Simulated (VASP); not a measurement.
A run of VASP 6.6.1:

Contents of POSCAR:

```
LiBr
1.0
    4.3587873557      0.0000000000      0.0000000000
   -2.1793936779      3.7748205798      0.0000000000
    0.0000000000      0.0000000000      6.4448365099
Li Br
2 2
Direct
    0.6666666700      0.3333333300      0.8544647413
    0.3333333300      0.6666666700      0.3544647413
    0.6666666700      0.3333333300      0.5205332587
    0.3333333300      0.6666666700      1.0205332587
```

The input INCAR.step1:

```
SYSTEM = LiBr
  PREC = Accurate
  ENCUT = 520
  ISMEAR = 0
  SIGMA = 0.02
  LREAL = .FALSE.
  LASPH = .TRUE.
  NELM = 100
  NBANDS = 18
  GGA = PE
  ALGO = Normal
  EDIFF = 1E-4
  LWAVE = .TRUE.
  LCHARG = .FALSE.
```

INCAR.step2

```
SYSTEM = LiBr
  PREC = Accurate
  ENCUT = 520
  EDIFF = 1E-7
  ISMEAR = 0
  SIGMA = 0.02
  LREAL = .FALSE.
  LASPH = .TRUE.
  NELM = 100
  ALGO = Normal
  ISIF = 2
  LWAVE = .FALSE.
  LCHARG = .FALSE.
  METAGGA = R2SCAN
  LMIXTAU = .TRUE.
  NBANDS = 18
  ISTART = 1
```

Contents of KPOINTS:

```
regular mesh
0
G
  6 6 4
  0 0 0
```

Potentials or basis: VASP PAW PBE potentials, release 64 (Li_sv, Br).

Command:

```console
$ cat potpaw_PBE.64/Li_sv/POTCAR potpaw_PBE.64/Br/POTCAR > POTCAR
$ cp INCAR.step1 INCAR
$ mpirun -np 1 vasp_std > vasp.out
$ cp INCAR.step2 INCAR
$ mpirun -np 1 vasp_std > vasp.out
```

Hardware: 1 thread of Intel(R) Xeon(R) Platinum 8559C (Emerald Rapids) (shared host).

Q: How long does it take, and how much memory?

A: Run time: 79 s on 1 thread of Intel(R) Xeon(R) Platinum 8559C (Emerald Rapids), with other jobs on the host, peak memory 0.23 GiB. Counts: scf iterations 14, k points 21.
